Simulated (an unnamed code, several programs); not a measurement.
A 4-atom cell of Cd2TeSe (P-4m2) from a materials database, relaxed with r2SCAN in the unnamed code (plane waves, PAW): space group P-4m2 (No. 115), tetragonal; conventional cell a = 4.496 Å, c = 6.324 Å, 31.95 Å³ an atom. Around Cd lie 2 Se at 2.68 Å and 2 Te at 2.81 Å; around Te lie 4 Cd at 2.81 Å; around Se lie 4 Cd at 2.68 Å. The cell was then scaled with its shape and fractional coordinates held, which makes it stiffer than a relaxed compression. The values are computed, spin-unpolarised, and not measurements.

```csv
V (Å³/atom),E (meV/atom)
30.037,18.21
30.995,4.27
31.954,0.00
33.871,14.72
```

Question: Pass a cubic E = c₀ + c₁u + c₂u² + c₃u³, with u = V − 31.714 Å³, through these points.

Answer: c₀ = 0.24, c₁ = -2.102, c₂ = 4.678, c₃ = -0.2738 (meV and Å³).

Question: Where is the minimum, and what bulk modulus follows?

Answer: dE/du = 0 at u = +0.229, so V₀ = 31.94 Å³. B = V₀ d²E/dV² = 31.94 × (2c₂ + 6c₃u) = 31.94 × 8.978 = 287 meV/Å³, and 1 meV/Å³ is 0.16022 GPa: 46 GPa. A third-order Birch-Murnaghan fit to all five points gives 31.95 Å³ and 45 GPa.

Question: Predict the energy and the pressure at the withheld volume, 32.913 Å³.

Answer: With u = +1.199: E ≈ 3.97 meV and P = −dE/dV ≈ -1.27 GPa. The run gives 3.90 meV and, from its stress, -1.26 GPa.

Cost: 5 of the runs behind this (r2SCAN single point; inputs of 4 atoms) took 18 to 20 s of wall time each (median 20 s), on 2 threads of Arm Neoverse V1. Launch command: `dft run input.yaml --threads 2 --pin off --max-ram 2764MiB --backend cpu --events-out ev --progress --plain --runs-dir out`. The hosts were shared, so the times are rough. The unnamed code was a development build.
